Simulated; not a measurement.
MnRh:

```
CELL_PARAMETERS angstrom
3.04400 0.00000 0.00000
0.00000 3.04400 0.00000
0.00000 0.00000 3.04400
ATOMIC_POSITIONS crystal
Rh 0.50000 0.50000 0.50000
Mn 0.00000 0.00000 0.00000
```

```yaml
Program: an electronic-structure code
Task: relaxation of cell and atoms
Functional: BLYP
Dispersion: D4
Potentials_or_basis: built-in PAW
Cutoff: "420 eV (not typed: the program's choice for these potentials)"
k_mesh: 9 × 9 × 9
Occupations: fermi-dirac, width 0.05 eV
Spin: collinear spin, ferromagnetic start
Starting_moments: "[0.6, 4.0] μB"
```

At the start: volume 14.10 Å³/atom.

Question: Where does the relaxation end?

Answer: It ends after 5 steps and the volume is 13.71 Å³/atom (-2.8 %); space group Pm-3m (No. 221, to 0.05 Å); moment 4.07 μB per cell.

The path:
```
step  energy change (eV)  largest force (eV/Å)  volume (Å³)
   1              0.0000                0.0000        28.21
   2             -0.0117                0.0000        27.16
   3             -0.0131                0.0000        27.44
   4             -0.0131                0.0000        27.42
   5             -0.0128                0.0000        27.42
```

Final structure:
```xyz
2
Lattice="3.0155 0.0000 0.0000 0.0000 3.0155 0.0000 0.0000 0.0000 3.0155" Properties=species:S:1:pos:R:3 pbc="T T T"
Rh    1.5078    1.5078    1.5078
Mn    0.0000    0.0000    0.0000
```

Caveat: the plane-wave basis is chosen anew once the cell has moved, so the energies of steps on either side of that aren't comparable; pairwise dispersion overbinds metals, which lowers pressure and volume; the PAW data sets come from PBE, with cores solved anew for the run's functional, which leaves a small shift of forces and pressure.

Time and hardware: the BLYP+D4 cell relaxation behind this (2 atoms in its input) took 56 s (wall time) on 2 threads of Intel Xeon at 2.5 GHz (Skylake/Cascade Lake), with a peak memory of 0.39 GiB. Command: `dft run input.yaml --threads 2 --pin off --max-ram 5632MiB --backend cpu --events-out ev --progress --plain --runs-dir out`. The host was shared, so the time is rough. The program was a development build.
